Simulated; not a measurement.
## How much do the gradients of MgH2O2 depend on the method?

Cell: an entry of the Crystallography Open Database (COD) (listed for 8.4 GPa) whose atoms were relaxed with PBE, the cell held.

Space group P-3 (No. 147); a = 5.3498, c = 4.4014 Å, γ = 120.00°.

| site | Wyckoff | site symmetry | x | y | z |
| --- | --- | --- | --- | --- | --- |
| Mg1 | 1a | -3.. | 0.0000 | 0.0000 | 0.0000 |
| Mg2 | 2d | 3.. | 0.3333 | 0.6667 | 0.9827 |
| H | 6g | 1 | 0.2992 | 0.3631 | 0.4496 |
| O | 6g | 1 | 0.3306 | 0.3361 | 0.2377 |

One atom of each set is listed.

First run. All values are calculated (DFT, PBE, plane waves and PAW, scalar-relativistic, 420 eV cutoff, Γ-centred 5×5×6 k-points, Fermi–Dirac smearing 0.02 eV), not measured.

| site | V_zz (10²¹ V/m²) | η |
| --- | --- | --- |
| Mg1 | 0.53 | 0.00 |
| Mg2 | 0.54 | 0.00 |
| H | 4.04 | 0.02 |
| O | 11.74 | 0.06 |

Second run. The same atoms and settings, except that the functional is r2SCAN and the cutoff is 500 eV.

(1) What does the second run give?

Answers

(1) 

```
site   V_zz     η  change of V_zz
 Mg1   0.52  0.00           -0.01
 Mg2   0.54  0.00            0.00
   H   3.95  0.02           -0.09
   O  12.18  0.06           +0.44
```

The largest change of V_zz is on O, from 11.74 to 12.18. In per cent, |V_zz| changes by -1 on Mg, -2 on H, +4 on O (all sites that start above 0.5).

For the first run: At this cell the PBE pressure is 9 GPa, so with PBE the cell would grow if it were relaxed.
For the second run: The largest force is 0.5 eV/Å, so the atoms aren't at the calculated equilibrium and relaxing them would move these values.

Of two timed runs behind this (inputs of 15 atoms), the shorter took 14 s of wall time and the longer 29 s, on one thread of Intel Xeon 6975P-C (Granite Rapids). Launch command: `dft run input.yaml --threads 1 --pin off --max-ram 2560MiB --backend cpu --events-out ev --progress --plain --runs-dir out`. The hosts were shared with other jobs. The program was a development build.
